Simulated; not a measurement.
Runs of the program on GdSi2Rh2. It takes space group I4/mmm (No. 139, tetragonal). The conventional cell has a = 4.054 Å, b = 4.054 Å, c = 10.013 Å, α = 90.00°, β = 90.00°, γ = 90.00°. Gd (site symmetry 4/mmm) has 8 Si at 3.12 Å and 8 Rh at 3.22 Å as nearest neighbours. Rh (site symmetry -4m2) is surrounded by 4 Si at 2.39 Å. Si (site symmetry 4mm) has 4 Rh at 2.39 Å and 1 Si at 2.47 Å as nearest neighbours. The cell is a database's computed one.

| task | level | spin | cell | k mesh | cutoff (eV) | smearing | points for each segment of the path | gap on the mesh (eV) | pressure (GPa) | moment (μB) | relaxed volume (Å³/atom) | largest force (eV/Å) |
| --- | --- | --- | --- | --- | --- | --- | --- | --- | --- | --- | --- | --- |
| single point | PBE | collinear, ferromagnetic start | as given | 9 × 9 × 9 | 420 | gaussian 0.014 eV | - | none | 2.3 | 7.16 | - | 0.16 |
| single point | PBE | collinear, ferromagnetic start | as given | 9 × 9 × 9 | 420 | gaussian 0.013 eV | - | none | 2.3 | 7.16 | - | 0.16 |
| band structure | PBEsol | non-collinear, ferromagnetic start, SOC | as given | 7 × 7 × 7 | 420 | fermi-dirac 0.05 eV | 14 | none | (a) | 7.07 | - | 0.07 |
| relaxation of cell and atoms | PBEsol | collinear, ferromagnetic start | relaxed | 9 × 9 × 9 | 420 | fermi-dirac 0.05 eV | - | - | 0.0 | 7.12 | 16.13 | - |
| relaxation of cell and atoms | PBE+D3(BJ) | collinear, ferromagnetic start | relaxed | 9 × 9 × 9 | 420 | fermi-dirac 0.05 eV | - | - | 0.0 | (b) | 16.11 | - |
| band structure | r2SCAN | non-collinear, ferromagnetic start, SOC | as given | 7 × 7 × 7 | 500 | fermi-dirac 0.05 eV | 14 | none | -0.3 | 7.27 | - | 0.09 |
| band structure | RPBE | collinear, ferromagnetic start | as given | 9 × 9 × 9 | 420 | fermi-dirac 0.05 eV | 14 | none | 5.3 | 7.12 | - | 0.25 |

Alike in all rows: potentials or basis built-in PAW.

Task: Fill in the values left out.

Result: (a) -3.2; (b) 7.13.

Caveats: without U or exact exchange the f levels are misplaced, which can close gaps and shift moments and volumes; spin-orbit coupling is left out, which moves the levels of the heavy elements (some runs); the PAW data sets come from PBE, with cores solved anew for the run's functional, which leaves a small shift of forces and pressure (some runs); the plane-wave basis is chosen anew once the cell has moved, so the energies of steps on either side of that aren't comparable (some runs); the thresholds are loose for stress (some runs); the magnetic or orbital state may not be the lowest (some runs).

A k mesh can miss the band edges, and rows without SOC leave out spin-orbit coupling on Gd, Rh.

A gap of «none» marks a metal or a gap under the smearing width.

Wall time of the runs with 5 atoms in the input: PBE single point (2 runs), 11 to 15 s each; RPBE band structure, 37 s; PBE+D3(BJ) cell relaxation, 49 s; PBEsol cell relaxation, 63 s; PBEsol band structure with spin-orbit coupling, 4.2 min; r2SCAN band structure with spin-orbit coupling, 5.1 min. They ran on 2 threads of Intel Xeon 6975P-C (Granite Rapids) or Intel Xeon Platinum 8259CL (Skylake/Cascade Lake). Launch command: `dft run input.yaml --threads 2 --pin off --max-ram 5632MiB --backend cpu --events-out ev --progress --plain --runs-dir out`. The times give a sense of scale, and aren't a controlled comparison. The hosts were shared with other jobs. The program was a development build.
